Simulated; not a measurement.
InP: the effect of functional

Crystal: InP.

```
In P
1.0
     4.24986    0.00000    0.00000
    -2.12493    3.68049    0.00000
     0.00000    0.00000    6.97414
In P
2 2
Direct
  0.33333 0.66667 0.00020
  0.66667 0.33333 0.50020
  0.33333 0.66667 0.37480
  0.66667 0.33333 0.87480
```

Measurements of this composition are mostly on another form, of space group No. 216.

The cell isn't the ideal one: volume scaled by 1.06.

Alike in all runs:

| Quantity | Value |
| --- | --- |
| Program | unnamed code |
| Task | single point |
| Potentials or basis | all-electron LAPW, scalar-relativistic |
| Cutoff | 209 eV (chosen from the basis error) |
| Basis error allowed | 0.002 eV/atom |
| k mesh | 7 × 7 × 4 |
| Occupations | fermi-dirac, width 0.05 eV |
| Spin | no spin polarisation |

```tsv
functional	gap on the mesh (eV)	pressure (GPa)	largest force (eV/Å)
LDA	0.10	-5.5	0.02
PBEsol	0.24	-4.0	0.01
r2SCAN	?	?	?
```

Problem. What does the run with functional r2SCAN give?

Solution. gap on the mesh 0.76 eV; pressure -3.4 GPa; largest force 0.01 eV/Å.

Caveats: spin-orbit coupling is left out, which moves the levels of the heavy elements.

Wall-clock times with 4 atoms in the input: LDA single point, 19 s; PBEsol single point, 21 s; r2SCAN single point, 23 s. They ran on 2 threads of Arm Neoverse V1. Each time covers all that its run computed. The hosts were shared, and the program was a development build.
